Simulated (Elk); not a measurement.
# KF: other potentials and settings in Elk

What do optics, loss spectra, masses and momentum densities look like from an all-electron calculation? Runs: TB-mBJ in place of LDA (Elk); TB-mBJ, volume scaled by 0.97 (Elk); TB-mBJ, volume scaled by 1.03 (Elk).

Computed with Elk 11.2.3 (patched build) (DFT TB-mBJ, all-electron APW+lo, scalar-relativistic unless said, unless a step's input says otherwise).

3 further runs of the same task are left out: 3 set aside as unsound or not needed.

### 1 The system as given

It takes space group Fm-3m (No. 225, cubic). Conventional cell: a = 5.344 Å, b = 5.344 Å, c = 5.344 Å, α = 90.00°, β = 90.00°, γ = 90.00°. Around K (site symmetry m-3m) lie 6 F at 2.67 Å. F (site symmetry m-3m) has 6 K at 2.67 Å as nearest neighbours.

Structure file:

```xyz
2
Lattice="0.0000 2.6719 2.6719 2.6719 0.0000 2.6719 2.6719 2.6719 0.0000" Properties=species:S:1:pos:R:3 pbc="T T T"
K     0.0000    0.0000    0.0000
F     2.6719    2.6719    2.6719
```

Cartesian axes are those of the input's lattice vectors. The structure goes back to a database entry.

### 2 TB-mBJ in place of LDA, ground state, Elk

File elk.in:

```
tasks
  0

xctype
  100 208 12

rgkmax
  7.5

gmaxvr
  14.0

lmaxapw
  9

lmaxo
  7

lmaxi
  2

nrmtscf
  1.5

lradstp
  4

nempty
  5

epspot
  0.6

epsengy
  1e-07

maxscl
  120

swidth
  0.001

mixtype
  1

beta0
  0.15

sppath
  './'

avec
  0.00000000000 5.04906474608 5.04906474608
  5.04906474608 0.00000000000 5.04906474608
  5.04906474608 5.04906474608 0.00000000000

atoms
  2
  'K.in'
  1
  0.000000000000 0.000000000000 0.000000000000   0.000 0.000 0.000
  'F.in'
  1
  0.500000000000 0.500000000000 0.500000000000   0.000 0.000 0.000

ngridk
  8 8 8
```

The species files are Elk's own, with muffin-tin radii of F 2, K 2.4 bohr and local orbitals added for K d.

Started as:

```console
$ OMP_NUM_THREADS=1 elk
```

Standard output:

```text
┌─────────────────────────────────┐
│ Elk code version 11.2.3 started │
└─────────────────────────────────┘

Info(readinput): the functional depends on the density's gradient
 twice the muffin-tin radial points are taken where nrmtscf is not given

┌──────────────────┐
│ Current task : 0 │
└──────────────────┘

┌──────────────────┐
│ Elk code stopped │
└──────────────────┘
```

INFO.OUT:

```text
┌─────────────────────────┐
│ Elk code version 11.2.3 │
└─────────────────────────┘

All units are atomic (Hartree, Bohr, etc.)

┌─────────────────────────────────────────────────┐
│ Ground-state run starting from atomic densities │
└─────────────────────────────────────────────────┘

Lattice vectors :
   0.000000000       5.049064746       5.049064746
   5.049064746       0.000000000       5.049064746
   5.049064746       5.049064746       0.000000000

Reciprocal lattice vectors :
 -0.6222127882      0.6222127882      0.6222127882
  0.6222127882     -0.6222127882      0.6222127882
  0.6222127882      0.6222127882     -0.6222127882

Unit cell volume      :    257.4321686
Brillouin zone volume :   0.9635556223

Muffin-tin inner radius fraction :   0.1000000000E-01

Nuclei treated as point charges

Species : 1 (K)
 parameters loaded from : K.in
 name : potassium
 nuclear charge    :   -19.00000000
 electronic charge :    19.00000000
 atomic mass :    71271.84090
 muffin-tin radius :    2.400000000
 number of radial points in muffin-tin :    749
 inner part over the whole radius :   0.9379114521E-02
 number on inner part of muffin-tin    :    529
 approximate nuclear radius :   0.6514746337E-04
 number of mesh points to nuclear radius :    254
 atomic positions (lattice), magnetic fields (Cartesian) :
  1 :   0.00000000  0.00000000  0.00000000    0.00000000  0.00000000  0.00000000

Species : 2 (F)
 parameters loaded from : F.in
 name : fluorine
 nuclear charge    :   -9.000000000
 electronic charge :    9.000000000
 atomic mass :    34631.97045
 muffin-tin radius :    2.000000000
 number of radial points in muffin-tin :    449
 inner part over the whole radius :   0.9555971339E-02
 number on inner part of muffin-tin    :    313
 approximate nuclear radius :   0.5278478738E-04
 number of mesh points to nuclear radius :    141
 atomic positions (lattice), magnetic fields (Cartesian) :
  1 :   0.50000000  0.50000000  0.50000000    0.00000000  0.00000000  0.00000000

Total number of atoms per unit cell :    2
Total muffin-tin volume :    91.41615743
 ratio of muffin-tin to unit cell volume :   0.3551077471

Spin treatment :
 spin-unpolarised

Number of Bravais lattice symmetries :   48
Number of crystal symmetries         :   48
Crystal has inversion symmetry
Real symmetric eigensolver will be used

k-point grid :      8     8     8
k-point offset :    0.000000000       0.000000000       0.000000000
k-point set is reduced with full crystal symmetry group
Total number of k-points :       29

Muffin-tin radius times maximum |G+k| :    7.500000000
 using average radius
Maximum |G+k| for APW functions       :    3.409090909
Maximum (1/2)|G+k|²                   :    5.810950413
Maximum |G| for potential and density :    14.00000000
Constant for pseudocharge density :    8
 order of it for each species :   15  15
 order of it for pair densities of each species (exact exchange by exxq0 0: 16) :   13   9
Radial integration step length :    4

G-vector grid sizes :     32    32    32
Number of G-vectors :    11935

Maximum angular momentum used for
 APW functions            :    9
 outer part of muffin-tin :    7
 inner part of muffin-tin :    2

Total nuclear charge    :   -28.00000000
Total core charge       :    12.00000000
Total valence charge    :    16.00000000
Total excess charge     :    0.000000000
Total electronic charge :    28.00000000

Effective Wigner radius, rₛ :    1.299587099

Number of empty states         :     10
Total number of valence states :     19
Total number of core states    :     12

Third-order local-orbitals added for an l without core states : T
Total number of local-orbitals :     29

Using Libxc version 7.0.0
Exchange-correlation functional :    100   208    12
 mgga_x_tb09; lda_c_pw
 gradient requirement :    6
 meta-GGA
 potential-only functional

Smearing type :    3
 Fermi-Dirac
Smearing width :   0.1000000000E-02
Effective electronic temperature (K) :    315.7750248

Mixing type :    1
 Adaptive linear mixing

Kohn-Sham potential initialised from atomic data

┌──────────────────────────────┐
│ Self-consistent loop started │
└──────────────────────────────┘

┌─────────────────┐
│ Loop number : 1 │
└─────────────────┘

Energies :
 Fermi                       :     -1.1297320908632
 sum of occupied eigenvalues :     -452.57225107164
 electron kinetic            :      730.08346136850
 core electron kinetic       :      652.38341397818
 Coulomb                     :     -1407.2711841997
 Coulomb potential           :     -1061.3068774177
 nuclear-nuclear             :     -118.79416304113
 electron-nuclear            :     -1518.7857262381
 Hartree                     :      230.30870507951
 Madelung                    :     -876.61774549082
 xc potential                :     -121.34883502242
 exchange                    :      0.0000000000000
 correlation                 :      0.0000000000000
 electron entropic           :    -0.25338683455884E-11
 total energy                :     -677.18772283118

Density of states at Fermi energy :   0.1000026473E-06
 (states/Hartree/unit cell)

Estimated indirect band gap :   0.8636313780
 from k-point 21 to k-point 21
Estimated direct band gap   :   0.8636313780
 at k-point 21

Charges :
 core                        :    12.00000000
 valence                     :    16.00000000
 interstitial                :   0.3516542511
 muffin-tins (core leakage)
  species : 1 (K)
   atom 1                    :    17.82682056     ( -0.7248894196E-06)
  species : 2 (F)
   atom 1                    :    9.821525191     ( -0.1003074270E-05)
 total in muffin-tins        :    27.64834575
 total calculated charge     :    28.00008769
 total charge                :    28.00000000
 error                       :   0.8769164435E-04

Tran-Blaha '09 constant c :    1.751981622

[... loops left out ...]

┌──────────────────┐
│ Loop number : 24 │
└──────────────────┘

Energies :
 Fermi                       :     0.50009388424852E-01
 sum of occupied eigenvalues :     -398.85515591584
 electron kinetic            :      712.18704769973
 core electron kinetic       :      653.65406658747
 Coulomb                     :     -1369.8631345111
 Coulomb potential           :     -1050.8273240350
 nuclear-nuclear             :     -118.79416304113
 electron-nuclear            :     -1454.5601502767
 Hartree                     :      203.49117880670
 Madelung                    :     -844.44947249367
 xc potential                :     -60.214879580611
 exchange                    :      0.0000000000000
 correlation                 :      0.0000000000000
 electron entropic           :    -0.24304251732703E-11
 total energy                :     -657.67608681143

Density of states at Fermi energy :   0.1000056221E-06
 (states/Hartree/unit cell)

Estimated indirect band gap :   0.3748856625
 from k-point 1 to k-point 1
Estimated direct band gap   :   0.3748856625
 at k-point 1

Charges :
 core                        :    12.00000000
 valence                     :    16.00000000
 interstitial                :    1.036514223
 muffin-tins (core leakage)
  species : 1 (K)
   atom 1                    :    17.71683243     ( -0.6370157806E-06)
  species : 2 (F)
   atom 1                    :    9.246653345     ( -0.1003058119E-05)
 total in muffin-tins        :    26.96348578
 total calculated charge     :    27.99997385
 total charge                :    28.00000000
 error                       :   0.2615297547E-04

Tran-Blaha '09 constant c :    1.532589186

┌──────────────────────────────┐
│ Self-consistent loop stopped │
└──────────────────────────────┘

Wrote STATE.OUT
```

Wall time 12 s (1 thread of Intel Xeon 6975P-C (Granite Rapids), shared host); peak memory 0.06 GiB.

Gap on this mesh: 10.201 eV, least direct gap 10.201 eV.

The TB-mBJ parameter c is 1.533.

### 3 TB-mBJ in place of LDA, fine mesh, Elk

elk.in, as its differences from that of step 2:

```diff
@@ -1,3 +1,4 @@
 tasks
-  0
+  1
+  120
 
@@ -28,3 +29,3 @@
 nempty
-  5
+  12
 
@@ -37,3 +38,3 @@
 maxscl
-  120
+  1
 
@@ -47,2 +48,8 @@
   0.15
+
+lorbcnd
+  .true.
+
+nxlo
+  3
 
@@ -66,2 +73,2 @@
 ngridk
-  8 8 8
+  10 10 10
```

Started as:

```console
$ OMP_NUM_THREADS=1 elk
```

Standard output:

```text
┌─────────────────────────────────┐
│ Elk code version 11.2.3 started │
└─────────────────────────────────┘

Info(readinput): the functional depends on the density's gradient
 twice the muffin-tin radial points are taken where nrmtscf is not given

┌──────────────────┐
│ Current task : 1 │
└──────────────────┘

┌────────────────────┐
│ Current task : 120 │
└────────────────────┘

Info(writepmat):
 momentum matrix elements written to file PMAT.OUT

┌──────────────────┐
│ Elk code stopped │
└──────────────────┘
```

INFO.OUT:

```text
┌─────────────────────────┐
│ Elk code version 11.2.3 │
└─────────────────────────┘

All units are atomic (Hartree, Bohr, etc.)

┌──────────────────────────────────────────┐
│ Ground-state run resuming from STATE.OUT │
└──────────────────────────────────────────┘

Lattice vectors :
   0.000000000       5.049064746       5.049064746
   5.049064746       0.000000000       5.049064746
   5.049064746       5.049064746       0.000000000

Reciprocal lattice vectors :
 -0.6222127882      0.6222127882      0.6222127882
  0.6222127882     -0.6222127882      0.6222127882
  0.6222127882      0.6222127882     -0.6222127882

Unit cell volume      :    257.4321686
Brillouin zone volume :   0.9635556223

Muffin-tin inner radius fraction :   0.1000000000E-01

Nuclei treated as point charges

Species : 1 (K)
 parameters loaded from : K.in
 name : potassium
 nuclear charge    :   -19.00000000
 electronic charge :    19.00000000
 atomic mass :    71271.84090
 muffin-tin radius :    2.400000000
 number of radial points in muffin-tin :    749
 inner part over the whole radius :   0.9379114521E-02
 number on inner part of muffin-tin    :    529
 approximate nuclear radius :   0.6514746337E-04
 number of mesh points to nuclear radius :    254
 atomic positions (lattice), magnetic fields (Cartesian) :
  1 :   0.00000000  0.00000000  0.00000000    0.00000000  0.00000000  0.00000000

Species : 2 (F)
 parameters loaded from : F.in
 name : fluorine
 nuclear charge    :   -9.000000000
 electronic charge :    9.000000000
 atomic mass :    34631.97045
 muffin-tin radius :    2.000000000
 number of radial points in muffin-tin :    449
 inner part over the whole radius :   0.9555971339E-02
 number on inner part of muffin-tin    :    313
 approximate nuclear radius :   0.5278478738E-04
 number of mesh points to nuclear radius :    141
 atomic positions (lattice), magnetic fields (Cartesian) :
  1 :   0.50000000  0.50000000  0.50000000    0.00000000  0.00000000  0.00000000

Total number of atoms per unit cell :    2
Total muffin-tin volume :    91.41615743
 ratio of muffin-tin to unit cell volume :   0.3551077471

Spin treatment :
 spin-unpolarised

Number of Bravais lattice symmetries :   48
Number of crystal symmetries         :   48
Crystal has inversion symmetry
Real symmetric eigensolver will be used

k-point grid :     10    10    10
k-point offset :    0.000000000       0.000000000       0.000000000
k-point set is reduced with full crystal symmetry group
Total number of k-points :       47

Muffin-tin radius times maximum |G+k| :    7.500000000
 using average radius
Maximum |G+k| for APW functions       :    3.409090909
Maximum (1/2)|G+k|²                   :    5.810950413
Maximum |G| for potential and density :    14.00000000
Constant for pseudocharge density :    8
 order of it for each species :   15  15
 order of it for pair densities of each species (exact exchange by exxq0 0: 16) :   13   9
Radial integration step length :    4

G-vector grid sizes :     32    32    32
Number of G-vectors :    11935

Maximum angular momentum used for
 APW functions            :    9
 outer part of muffin-tin :    7
 inner part of muffin-tin :    2

Total nuclear charge    :   -28.00000000
Total core charge       :    12.00000000
Total valence charge    :    16.00000000
Total excess charge     :    0.000000000
Total electronic charge :    28.00000000

Effective Wigner radius, rₛ :    1.299587099

Number of empty states         :     24
Total number of valence states :     33
Total number of core states    :     12

Conduction state local-orbitals added automatically
Third-order local-orbitals added for an l without core states : F
Total number of local-orbitals :    197

Using Libxc version 7.0.0
Exchange-correlation functional :    100   208    12
 mgga_x_tb09; lda_c_pw
 gradient requirement :    6
 meta-GGA
 potential-only functional

Smearing type :    3
 Fermi-Dirac
Smearing width :   0.1000000000E-02
Effective electronic temperature (K) :    315.7750248

Mixing type :    1
 Adaptive linear mixing

Potential read in from STATE.OUT

┌──────────────────────────────┐
│ Self-consistent loop started │
└──────────────────────────────┘

┌─────────────────┐
│ Loop number : 1 │
└─────────────────┘

Reached self-consistent loops maximum

Energies :
 Fermi                       :     0.49993249395564E-01
 sum of occupied eigenvalues :     -398.85542033973
 electron kinetic            :      712.18184161490
 core electron kinetic       :      653.65431170643
 Coulomb                     :     -1369.8582658316
 Coulomb potential           :     -1050.8217051661
 nuclear-nuclear             :     -118.79416304113
 electron-nuclear            :     -1454.5520493372
 Hartree                     :      203.48794654673
 Madelung                    :     -844.44741324852
 xc potential                :     -60.215556788549
 exchange                    :      0.0000000000000
 correlation                 :      0.0000000000000
 electron entropic           :    -0.24322014060272E-11
 total energy                :     -657.67642421667

Density of states at Fermi energy :   0.1000003173E-06
 (states/Hartree/unit cell)

Estimated indirect band gap :   0.3748886873
 from k-point 1 to k-point 1
Estimated direct band gap   :   0.3748886873
 at k-point 1

Charges :
 core                        :    12.00000000
 valence                     :    16.00000000
 interstitial                :    1.036756090
 muffin-tins (core leakage)
  species : 1 (K)
   atom 1                    :    17.71675360     ( -0.6370150327E-06)
  species : 2 (F)
   atom 1                    :    9.246490312     ( -0.1003058122E-05)
 total in muffin-tins        :    26.96324391
 total calculated charge     :    27.99997831
 total charge                :    28.00000000
 error                       :   0.2169447787E-04

Tran-Blaha '09 constant c :    1.532544905

┌──────────────────────────────┐
│ Self-consistent loop stopped │
└──────────────────────────────┘
```

It took 3.1 s on 1 thread of Intel Xeon 6975P-C (Granite Rapids), shared host; peak memory 0.08 GiB.

Gap on this mesh: 10.201 eV, least direct gap 10.201 eV.

The TB-mBJ parameter c is 1.533.

Levels at named points (eV over the valence top; four bands under the gap, four over):

| point | v4 | v3 | v2 | v1 | c1 | c2 | c3 | c4 |
| --- | --- | --- | --- | --- | --- | --- | --- | --- |
| Γ | -10.47 | 0.00 | 0.00 | 0.00 | 10.20 | 12.30 | 12.30 | 12.30 |
| L | -10.49 | -0.43 | -0.23 | -0.23 | 11.72 | 13.10 | 13.10 | 14.31 |
| X | -10.59 | -0.13 | -0.04 | -0.04 | 10.91 | 12.03 | 13.80 | 14.29 |

### 4 TB-mBJ in place of LDA, optics, Elk

elk.in, as its differences from that of step 3:

```diff
@@ -1,4 +1,3 @@
 tasks
-  1
-  120
+  121
 
@@ -38,6 +37,6 @@
 maxscl
-  1
+  120
 
 swidth
-  0.001
+  0.005
 
@@ -54,2 +53,5 @@
   3
+
+intraband
+  .false.
 
@@ -74 +76,10 @@
   10 10 10
+
+wplot
+  100 100 0
+  0.007350 0.742336
+
+optcomp
+  1 1
+  2 2
+  3 3
```

Started as:

```console
$ OMP_NUM_THREADS=1 elk
```

Standard output:

```text
┌─────────────────────────────────┐
│ Elk code version 11.2.3 started │
└─────────────────────────────────┘

Info(readinput): the functional depends on the density's gradient
 twice the muffin-tin radial points are taken where nrmtscf is not given

┌────────────────────┐
│ Current task : 121 │
└────────────────────┘

Info(dielectric):
 dielectric tensor written to EPSILON_ij.OUT
 optical conductivity written to SIGMA_ij.OUT
 for components
  i = 1, j = 1
  i = 2, j = 2
  i = 3, j = 3

┌──────────────────┐
│ Elk code stopped │
└──────────────────┘
```

Run time: 2.6 s. Hardware: 1 thread of Intel Xeon 6975P-C (Granite Rapids), shared host; peak memory 0.04 GiB.

Dielectric function (independent particles; smoothed further over energy, so single values depart from the program's file; independent particles, no excitons); n, R and the loss function are for light polarised along x:

```
E (eV)  Re εxx  Im εxx     n      R   loss
   1.0    1.72    0.00  1.31  0.018  0.000
   1.8    1.72    0.00  1.31  0.018  0.000
   2.6    1.73    0.00  1.32  0.019  0.001
   3.4    1.74    0.00  1.32  0.019  0.001
   4.2    1.76    0.00  1.33  0.020  0.001
   5.0    1.78    0.00  1.33  0.020  0.001
   5.8    1.81    0.01  1.34  0.022  0.002
   6.6    1.84    0.01  1.36  0.023  0.002
   7.4    1.88    0.01  1.37  0.025  0.002
   8.2    1.94    0.01  1.39  0.027  0.003
   9.0    2.03    0.02  1.43  0.031  0.005
   9.8    2.19    0.05  1.48  0.038  0.010
  10.6    2.42    0.22  1.56  0.048  0.037
  11.4    2.58    0.60  1.62  0.060  0.085
  12.2    2.43    1.27  1.61  0.076  0.170
  13.0    1.57    1.49  1.37  0.073  0.318
  13.8    1.05    1.09  1.13  0.052  0.475
  14.6    0.97    0.37  1.00  0.008  0.344
  15.4    1.38    0.16  1.18  0.007  0.082
  16.2    1.57    0.13  1.26  0.013  0.052
  17.0    1.75    0.13  1.32  0.020  0.043
  17.8    1.98    0.19  1.41  0.030  0.049
  18.6    2.04    0.33  1.43  0.034  0.076
  19.4    2.18    0.32  1.48  0.039  0.067
```

### 5 TB-mBJ in place of LDA, band lines, Elk

elk.in, as its differences from that of step 4:

```diff
@@ -1,3 +1,3 @@
 tasks
-  121
+  20
 
@@ -40,3 +40,3 @@
 swidth
-  0.005
+  0.001
 
@@ -53,5 +53,2 @@
   3
-
-intraband
-  .false.
 
@@ -77,9 +74,5 @@
 
-wplot
-  100 100 0
-  0.007350 0.742336
-
-optcomp
-  1 1
-  2 2
-  3 3
+plot1d
+  2 9
+  0.0000000000 -0.0170095254 -0.0170095254
+  0.0000000000 0.0170095254 0.0170095254
```

Started as:

```console
$ OMP_NUM_THREADS=1 elk
```

Standard output:

```text
┌─────────────────────────────────┐
│ Elk code version 11.2.3 started │
└─────────────────────────────────┘

Info(readinput): the functional depends on the density's gradient
 twice the muffin-tin radial points are taken where nrmtscf is not given

┌───────────────────┐
│ Current task : 20 │
└───────────────────┘

Info(bandstr):
 Band structure plot written to BAND.OUT

 Fermi energy is at zero in plot

 Vertex location lines written to BANDLINES.OUT

┌──────────────────┐
│ Elk code stopped │
└──────────────────┘
```

Run time: 2.6 s. Hardware: 1 thread of Intel Xeon 6975P-C (Granite Rapids), shared host; peak memory 0.06 GiB.

Masses from fits along short lines (electron masses, negative for holes):

```csv
side,k,direction,branch,mass
valence,"(0.000, 0.000, 0.000)",100,3,-1.918
conduction,"(0.000, 0.000, 0.000)",100,1,0.647
valence,"(0.000, 0.000, 0.000)",001,3,-1.918
conduction,"(0.000, 0.000, 0.000)",001,1,0.647
valence,"(0.000, 0.000, 0.000)",110,3,-2.833
valence,"(0.000, 0.000, 0.000)",110,2,-4.870
conduction,"(0.000, 0.000, 0.000)",110,1,0.647
valence,"(0.000, 0.000, 0.000)",111,3,-3.365
valence,"(0.000, 0.000, 0.000)",111,2,-6.713
valence,"(0.000, 0.000, 0.000)",111,1,-6.713
conduction,"(0.000, 0.000, 0.000)",111,1,0.647
```

[end of part 1 of 2]
